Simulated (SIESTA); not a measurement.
Crystal: VO2.

```
CELL_PARAMETERS angstrom
2.93298 0.00000 0.00000
1.13605 7.27144 0.00000
1.28528 -0.00142 7.30289
ATOMIC_POSITIONS crystal
V 0.33290 0.81887 0.48142
V 0.82639 0.51852 0.81947
V 0.17361 0.48148 0.18053
V 0.66710 0.18113 0.51858
O 0.21481 0.63417 0.94617
O 0.82400 0.94611 0.36633
O 0.78519 0.36583 0.05383
O 0.17600 0.05389 0.63367
O 0.13002 0.29622 0.38050
O 0.51860 0.62102 0.29371
O 0.48140 0.37898 0.70629
O 0.86998 0.70378 0.61950
```

The cell comes from a database or a generator and needn't be the stable form of this composition.

```yaml
Program: SIESTA 5.4.2
Task: relaxation of cell and atoms
Functional: PBE
Potentials_or_basis: PseudoDojo 0.4 standard (PBE files)
Basis: SZ (energy shift 0.002 Ry)
Grid_cutoff: 800 Ry
Energy_shift: 0.002 Ry
k_mesh: 6 × 3 × 3
Occupations: fermi-dirac, width 0.05 eV
Spin: collinear spin, ferromagnetic start
Starting_moments: "[2.0, 2.0, 2.0, 2.0, 0.0, 0.0, 0.0, 0.0, 0.0, 0.0, 0.0, 0.0] μB"
```

At the start: pressure -6.3 GPa; volume 12.98 Å³/atom.

Q: Where does the relaxation end?

A: Over 28 steps the energy falls by 68.7 meV/atom and the volume is 12.48 Å³/atom (-3.9 %); space group I4/m (No. 87, to 0.05 Å); moment 4.00 μB per cell.

Step by step:
```csv
step,energy change (eV),largest force (eV/Å),pressure (GPa),volume (Å³)
1,0.0000,1.0760,-6.27,155.75
2,-0.1471,1.0137,-5.70,155.47
3,1.0565,5.0215,14.11,152.10
4,-0.4711,0.8116,-3.43,154.64
5,-0.5763,0.5483,-1.99,154.22
6,-0.6202,0.4436,0.24,153.65
7,-0.6343,0.3244,-0.22,153.71
8,-0.6747,0.2501,-0.98,153.65
9,-0.7023,0.2499,-0.97,153.42
10,-0.7226,0.3213,-0.55,153.11
11,-0.7430,0.3161,-0.14,152.79
12,-0.7640,0.2346,-0.06,152.51
13,-0.7741,0.1609,-0.35,152.42
14,-0.7788,0.1481,-0.61,152.40
15,-0.7848,0.1681,-0.92,152.31
16,-0.7927,0.1570,-1.24,152.09
17,-0.7999,0.1202,-1.39,151.78
18,-0.8047,0.1103,-1.30,151.49
19,-0.8084,0.1094,-1.08,151.20
20,-0.8133,0.1426,-0.69,150.75
21,-0.8183,0.1371,-0.19,150.18
22,-0.8207,0.0784,0.13,149.84
23,-0.8214,0.0585,0.20,149.78
24,-0.8217,0.0608,0.20,149.80
25,-0.8223,0.0597,0.21,149.81
26,-0.8230,0.0428,0.23,149.79
27,-0.8235,0.0364,0.26,149.76
28,-0.8238,0.0292,0.25,149.74
```

Final structure:
```
CELL_PARAMETERS angstrom
2.92216 0.06546 0.03656
1.29321 7.18438 0.02151
1.37083 0.03453 7.17873
ATOMIC_POSITIONS crystal
V 0.36819 0.81249 0.45272
V 0.82086 0.54699 0.81243
V 0.17915 0.45301 0.18757
V 0.63181 0.18751 0.54728
O 0.20881 0.63450 0.94778
O 0.84336 0.94811 0.36550
O 0.79119 0.36550 0.05222
O 0.15664 0.05189 0.63450
O 0.15820 0.29745 0.38554
O 0.54356 0.61499 0.29697
O 0.45644 0.38500 0.70303
O 0.84181 0.70255 0.61446
```

Caveat: the k mesh is coarse (spacing up to 0.37 Å⁻¹), so the values aren't converged; the basis has no polarisation orbitals; the basis of atomic orbitals isn't converged, which shifts pressures, moduli and gaps.

Run time: the PBE cell relaxation behind this (12 atoms in its input) needed 31 min (wall time) on one thread of Arm Neoverse V2. The host was shared with other jobs, which can slow a run.
